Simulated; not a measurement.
**Equilibrium volume of LiPb by functional**

```yaml
crystal:
  lattice:
    - [2.49350, 1.43962, 2.06267]
    - [-2.49350, 1.43962, 2.06267]
    - [0.00000, -2.87925, 2.06267]
  atoms:
    - { symbol: Li, position: [0.50000, 0.50000, 0.50000] }
    - { symbol: Pb, position: [0.00000, 0.00000, 0.00000] }
```

The cell is COD entry 1523130, as deposited and not checked against the literature; nothing was relaxed.

Spin–orbit coupling is left out, though it moves levels of the heavy atoms by tenths of an eV or more.

All-electron LAPW, scalar-relativistic.

The runs use a Γ-centred 10×10×10 k mesh, Fermi–Dirac smearing of 0.03 eV, basis error target 1 meV/atom, no spin polarisation.

With PBE, a Birch–Murnaghan fit over five volumes gives V0 = 22.71 Å³/atom, B0 = 31.9 GPa and B0′ = 4.92. At the listed cell (22.21 Å³/atom) the functionals give these pressures:

```csv
functional,P (GPa)
PBE,0.74
LDA,-2.54
PBEsol,-1.01
r²SCAN,-0.12
```

Taking the stiffness at this cell, B = B0 + B0′P = 35.6 GPa, to hold for all functionals, estimate each one's zero-pressure volume for this shape.

Murnaghan's form from the cell, V0 = V (1 − B0′P/B)^(−1/B0′), gives LDA 20.89, PBEsol 21.63, r²SCAN 22.14 Å³/atom, against 22.71 for PBE; in length, LDA -2.7 %, PBEsol -1.6 %, r²SCAN -0.8 % from PBE. Each functional's own stiffness differs, by 20 to 30 % at times, and the shifts of volume are uncertain by as much.

Timing: 8 timed runs behind this (inputs of 2 atoms) took 5.6 to 21 s of wall time each (median 15 s), on one thread of AMD EPYC 9R45 (Zen 5), where recorded. Launch command: `dft run input.yaml --threads 1 --pin off --max-ram 2048MiB --backend cpu --events-out ev --progress --plain --runs-dir out`. Some hosts were shared with other jobs. The program was a development build.
